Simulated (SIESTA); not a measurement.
Crystal: CuO (Tenorite).

```
Cu O
1.0
     2.34185   -1.71130    0.00000
     2.34185    1.71130    0.00000
    -0.85003    0.00000    5.05787
Cu O
2 2
Direct
  0.50000 0.00000 0.50000
  0.00000 0.50000 0.00000
  0.41840 0.58160 0.75000
  0.58160 0.41840 0.25000
```

Base run:

| Item | Value |
| --- | --- |
| Program | SIESTA 5.4.2 |
| Functional | PBE |
| Potentials or basis | PseudoDojo 0.4 standard (PBE files) |
| Basis | DZ (energy shift 0.01 Ry) |
| Grid cutoff | 800 Ry |
| Energy shift | 0.01 Ry |
| k mesh | 10 × 10 × 5 |
| Occupations | fermi-dirac, width 0.05 eV |
| Spin | no spin polarisation |

Its results: band gap on the k mesh none (metal or under the smearing width); pressure -7.0 GPa; largest force 0.214 eV/Å.

Task: The run is repeated on the same cell with these changes: basis from DZ (energy shift 0.01 Ry) to SZ (energy shift 0.01 Ry). What comes out?

Result: Band gap on the k mesh none (metal or under the smearing width); pressure 0.5 GPa; largest force 0.163 eV/Å.

Caveats: the basis has no polarisation orbitals; the basis of atomic orbitals isn't converged, which shifts pressures, moduli and gaps; the run has no spin polarisation; semilocal functionals often make such compounds metallic where correlation or magnetic order opens a gap, which also shifts bond lengths; semicore shells carry a single zeta, which can move pressures by several GPa and volumes by a few percent (some runs); short orbitals over semicore shells can move pressures by several GPa (some runs).

Of two timed runs behind this (PBE band structure; inputs of 4 atoms), the shorter took 7.2 s of wall time and the longer 17 s, on one thread of Arm Neoverse V1 or Arm Neoverse V2. The hosts were shared, so the times are rough.
